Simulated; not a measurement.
# GaP: single point with PBE

The system is GaP.

```xyz
4
Lattice="3.8417 0.0000 0.0000 -1.9209 3.3270 0.0000 0.0000 0.0000 6.3329" Properties=species:S:1:pos:R:3 pbc="T T T"
Ga    0.0000    2.2180    0.0003
Ga    1.9209    1.1090    3.1668
P     0.0000    2.2180    2.3682
P     1.9209    1.1090    5.5346
```

Measurements of this composition are mostly on another form, of space group No. 216.

| Item | Value |
| --- | --- |
| Program | unnamed code |
| Task | single point |
| Functional | PBE |
| Potentials or basis | built-in PAW |
| Cutoff | 420 eV (not typed: the program's choice for these potentials) |
| k mesh | 8 × 8 × 4 |
| Occupations | gaussian, width 0.03 eV |
| Spin | no spin polarisation |

| Item | Value |
| --- | --- |
| Pressure | 2.5 GPa |
| Largest force | 0.003 eV/Å |
| Band gap on the k mesh | 1.37 eV, direct |

Forces in eV/Å, atoms in the order of the input:
```
Ga   0.000  0.000  0.003
Ga   0.000  0.000  0.003
P    0.000  0.000 -0.003
P    0.000  0.000 -0.003
```

Levels at points of the mesh, in eV from the valence-band top:
```
             k point  band 16  band 17  band 18  band 19  band 20  band 21
  (0.00, 0.00, 0.00)    -0.18     0.00     0.00     1.37     1.84     3.65
 (0.00, 0.00, -0.50)    -0.70    -0.70    -0.70     2.14     2.14     4.41
 (0.00, -0.50, 0.00)    -2.75    -2.47    -1.21     1.53     2.87     3.80
(0.00, -0.50, -0.50)    -2.18    -2.11    -2.11     1.69     1.69     3.04
```

Run time: 3.2 s on 2 threads of Intel(R) Xeon(R) Processor @ 2.70GHz, with other jobs on the host, peak memory 0.36 GiB.

A k mesh can miss the band edges.
